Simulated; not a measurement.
**GaN: the effect of functional**

Crystal: GaN.

```
Ga N
1.0
     3.22185    0.00000    0.00000
    -1.61092    2.79020    0.00000
     0.00000    0.00000    5.23398
Ga N
2 2
Cartesian
  1.6109 0.9301 2.6170
  0.0000 1.8601 0.0000
  1.6109 0.9301 4.5797
  0.0000 1.8601 1.9627
```

The cell isn't the ideal one: volume scaled by 1.04.

Alike in all runs:

- Program: an electronic-structure code
- Task: single point
- Potentials or basis: all-electron LAPW, scalar-relativistic
- Basis error allowed: 0.002 eV/atom
- k mesh: 10 × 10 × 5
- Occupations: fermi-dirac, width 0.05 eV
- Spin: no spin polarisation

```csv
functional,cutoff,gap on the mesh (eV),pressure (GPa),largest force (eV/Å)
LDA,385 eV (chosen from the basis error),1.71,-10.8,0.12
PBEsol,384 eV (chosen from the basis error),?,?,?
r2SCAN,384 eV (chosen from the basis error),2.13,-6.1,0.13
```

What does the run with functional PBEsol give?

gap on the mesh 1.66 eV; pressure -5.9 GPa; largest force 0.12 eV/Å.

Runs at the PBE level aren't shown here.

Wall times with 4 atoms in the input: LDA single point, 21 s; PBEsol single point, 23 s; r2SCAN single point, 27 s. They ran on 2 threads of Arm Neoverse V2. The times give a sense of scale, and aren't a controlled comparison. The hosts were shared with other jobs. The program was a development build.
